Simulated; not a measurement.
Crystal: TaS2.

```
Ta S
1.0
     3.33852    0.00000    0.00000
    -1.66926    2.89124    0.00000
     0.00000    0.00000   12.55107
Ta S
2 4
Direct
  0.00000 0.00000 0.75000
  0.00000 0.00000 0.25000
  0.33333 0.66667 0.37347
  0.66667 0.33333 0.87347
  0.66667 0.33333 0.62653
  0.33333 0.66667 0.12653
```

The cell is a database's computed one.

Program: an electronic-structure code. Alike in all runs: potentials or basis built-in PAW; cell as given. Hardware: 2 threads of Intel(R) Xeon(R) Processor @ 2.50GHz (Skylake/Cascade Lake), on a shared host.

Question: Order these runs on this cell by their wall time, lowest first.
A. task single point; level RPBE; spin off; k mesh 9 × 9 × 3; cutoff (eV) 420; smearing gaussian 0.05 eV
B. task band structure; level r2SCAN; spin SOC, no magnetisation; k mesh 7 × 7 × 3; cutoff (eV) 500; smearing fermi-dirac 0.05 eV; points for each segment of the path 14
C. task band structure; level r2SCAN; spin off; k mesh 9 × 9 × 3; cutoff (eV) 500; smearing fermi-dirac 0.05 eV; points for each segment of the path 14

Answer: A (14 s), C (36 s), B (380 s).

Runs at the PBE level aren't shown here.
